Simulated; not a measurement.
# NaCN: moving C off its site

NaCN, Imm2, a = 3.686 Å, b = 5.610 Å, c = 4.830 Å (as given, not relaxed at this level: -3.8 GPa, forces to 0.87 eV/Å). The structure is a Materials Project entry; whether it is the stable form wasn't checked. The program: LDA, PAW, 420 eV, Γ-centred 8×8×8 mesh on 3 atoms, Gaussian smearing 0.05 eV; no spin polarisation.

```
CELL_PARAMETERS angstrom
-1.84283 2.80521 2.41487
1.84283 -2.80521 2.41487
1.84283 2.80521 -2.41487
ATOMIC_POSITIONS crystal
Na 0.01142 0.01142 0.00000
C 0.61613 0.11613 0.50000
N 0.37245 0.87245 0.50000
```

Atom 2 (C) moves by x along the unit vector (-0.695, 0.000, 0.719), with its periodic images; all else is held. y is the free energy of the cell over the start, F the force along the path summed over the moved atoms.

```tsv
x (Å)	y (meV)	F (eV/Å)
-0.1000	?	?
-0.0750	114.4	3.82
-0.0500	38.8	2.24
-0.0250	1.5	0.76
0.0000	0.0	-0.63
0.0250	32.0	-1.92
0.0500	95.1	-3.11
0.0750	186.9	-4.21
0.0875	242.8	-4.73
0.1000	305.0	-5.22
```

Task: Fit y = c1 x + c2 x² + c3 x³ to the energies of the other rows, give the force constant, and predict energy and force of the missing row.

Result: Least squares on the rows shown. y = 626.51 x + 26781 x² − 25464 x³. The force constant is 2 c2 = 53.6 eV/Å², for the cell as given, at -3.8 GPa (for all images moving together, not for a lone atom). The force −dy/dx at the missing row is 5.49 eV/Å (computed 5.48). At x = -0.1000 the fit asked for gives 230.6 meV. The run gave 230.4 meV, so the fit is 0.2 meV too high, a small miss on the scale of the series.

Time and hardware: 10 of the runs behind this (LDA single point; inputs of 3 atoms) needed 7.2 to 12 s of wall time each (median 10 s), on one thread (processor not recorded). Launch command: `dft run input.yaml --threads 1 --pin off --max-ram 1228MiB --backend cpu --events-out ev --progress --plain --runs-dir out`. The program was a development build.
